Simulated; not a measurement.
Relaxed bulk HfSi:

```
Hf Si
1.0
     6.86284    0.00000    0.00000
     0.00000    3.77516    0.00000
     0.00000    0.00000    5.22504
Hf Si
4 4
Direct
  0.17561 0.25000 0.12613
  0.32439 0.75000 0.62613
  0.67561 0.25000 0.37387
  0.82439 0.75000 0.87387
  0.04286 0.25000 0.63906
  0.45714 0.75000 0.13906
  0.54286 0.25000 0.86094
  0.95714 0.75000 0.36094
```

Miller indices refer to the conventional cell of Pnma (No. 62), a = 6.863 Å, b = 3.775 Å, c = 5.225 Å, α = 90.00°, β = 90.00°, γ = 90.00°.

Consider the (011) slab of 14 planes, 9.9 Å thick with 15 Å of vacuum as cut; outer planes Hf (top) and Hf (bottom), all atoms relaxed.

All numbers below come from an electronic-structure code, DFT r2SCAN, scalar-relativistic, plane waves, PAW. Plane waves to 500 eV, a k mesh through Γ of 6×5×1 on the computed 28-atom cell and Gaussian smearing (0.10 eV); no spin polarisation. A dipole correction removes the field between periodic images along c.

The slab isn't stoichiometric (Hf4Si3), so its surface energy depends on the chemical potentials; it is given with the excess atoms taken from the element's standard state, a limit at which the compound may itself be unstable, so the figure can be too low.

(1) Give the surface energy with the excess atoms taken from the elements.

(2) Estimate the work function.

(3) The top two planes lie 0.758 Å apart in the bulk. How does relaxation change this?

Spin-orbit coupling is left out, which matters for the bands of heavy elements.

Answers

(1) 2.04 J/m².

(2) 3.93 eV.

(3) The spacing becomes 0.677 Å (-10.6 %).

Time and hardware: 6 of the runs behind this (inputs of 2 to 28 atoms) took 3 s to 12 min of wall time each (median 87 s), on 1 to 4 threads of AMD EPYC 9R45 (Zen 5) or Intel Xeon Platinum 8259CL (Skylake/Cascade Lake), where recorded. Among them: r2SCAN single point (2 runs, 8 to 28 atoms), 13 s to 2.2 min each on 4 threads; r2SCAN relaxation (28 atoms), 12 min on 4 threads. Each time covers all that its run computed. Some hosts were shared with other jobs. The program was a development build.
